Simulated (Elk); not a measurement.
A run of Elk 11.2.3 (patched build) is set up as follows.

Contents of elk.in:

```
tasks
  0
  21
  10

xctype
  100 208 12

rgkmax
  8.0

gmaxvr
  14.0

lmaxapw
  10

lmaxo
  10

nrmtscf
  1.5

nempty
  12

epsengy
  1e-05

maxscl
  120

stype
  3

swidth
  0.001837466

spinpol
  .true.

reducebf
  0.5

mixtype
  1

beta0
  0.15

metagga
  .true.

wplot
  200 100 1
  -0.6 0.5

plot1d
  8 80
  0.0 0.0 0.0
  0.5 0.0 0.0
  0.3333333333 0.3333333333 0.0
  0.0 0.0 0.0
  0.0 0.0 0.5
  0.5 0.0 0.5
  0.3333333333 0.3333333333 0.5
  0.0 0.0 0.5

sppath
  './'

avec
  6.37158957440 0.00000000000 0.00000000000
  -3.18579478720 5.51795843384 0.00000000000
  0.00000000000 0.00000000000 10.17712004417

atoms
  2
  'Mn.in'
  2
  0.6666666667 0.3333333333 0.5109600000   0.000 0.000 4.000
  0.3333333333 0.6666666667 0.0109600000   0.000 0.000 4.000
  'O.in'
  2
  0.6666666667 0.3333333333 0.8754700000   0.000 0.000 0.000
  0.3333333333 0.6666666667 0.3754700000   0.000 0.000 0.000

ngridk
  9 9 5
```

Mn.in

```
 'Mn'                                       : spsymb
 'manganese'                                : spname
  -25.0000                                  : spzn
   100145.9370                              : spmass
  0.400000E-06    2.0200    42.5036    500    : rminsp, rmt, rmaxsp, nrmt
  10                                        : nstsp
   1   0   1   2.00000  T                   : nsp, lsp, ksp, occsp, spcore
   2   0   1   2.00000  T
   2   1   1   2.00000  T
   2   1   2   4.00000  T
   3   0   1   2.00000  F
   3   1   1   2.00000  F
   3   1   2   4.00000  F
   3   2   2   3.00000  F
   3   2   3   2.00000  F
   4   0   1   2.00000  F
   1                                        : apword
    0.1500   0  F                           : apwe0, apwdm, apwve
   0                                        : nlx
   6                                        : nlorb
   0   2                                    : lorbl, lorbord
    0.1500   0  F                           : lorbe0, lorbdm, lorbve
    0.1500   1  F
   1   2                                    : lorbl, lorbord
    0.1500   0  F                           : lorbe0, lorbdm, lorbve
    0.1500   1  F
   2   2                                    : lorbl, lorbord
    0.1500   0  F                           : lorbe0, lorbdm, lorbve
    0.1500   1  F
   0   2                                    : lorbl, lorbord
    0.1500   0  F                           : lorbe0, lorbdm, lorbve
   -3.1372   0  T
   1   2                                    : lorbl, lorbord
    0.1500   0  F                           : lorbe0, lorbdm, lorbve
   -1.9857   0  T
   2   2                                    : lorbl, lorbord
    0.1500   0  F                           : lorbe0, lorbdm, lorbve
   -0.2553   0  T
```

Contents of O.in:

```
 'O'                                        : spsymb
 'oxygen'                                   : spname
  -8.00000                                  : spzn
   29165.12205                              : spmass
  0.707107E-06    1.5100    30.4661    300    : rminsp, rmt, rmaxsp, nrmt
   4                                        : nstsp
   1   0   1   2.00000  T                   : nsp, lsp, ksp, occsp, spcore
   2   0   1   2.00000  F
   2   1   1   2.00000  F
   2   1   2   2.00000  F
   1                                        : apword
    0.1500   0  F                           : apwe0, apwdm, apwve
   0                                        : nlx
   3                                        : nlorb
   0   2                                    : lorbl, lorbord
    0.1500   0  F                           : lorbe0, lorbdm, lorbve
    0.1500   1  F
   1   2                                    : lorbl, lorbord
    0.1500   0  F                           : lorbe0, lorbdm, lorbve
    0.1500   1  F
   0   2                                    : lorbl, lorbord
    0.1500   0  F                           : lorbe0, lorbdm, lorbve
   -0.8727   0  T
```

Potentials or basis: APW+lo.

Command:

```bash
$ OMP_NUM_THREADS=4 elk
```

(1) What does it give for the net moment?

(2) What does it give for the band gap on the k mesh?

## Answers

(1) -10.00 μB per cell.

(2) 0.50 eV, indirect (least direct gap 0.55 eV).

Caveat: no other magnetic states were tried; this is a model potential without an energy functional, so only levels have meaning; the moments came out against the seed fields; their overall sign has no meaning; only a ferromagnetic start was run, and an antiferromagnetic order may lie lower in energy.

Run time: the Elk run behind this (4 atoms in its input) took 52 min of wall time on 4 threads of Arm Neoverse V1. The host was shared with other jobs, which can slow a run.
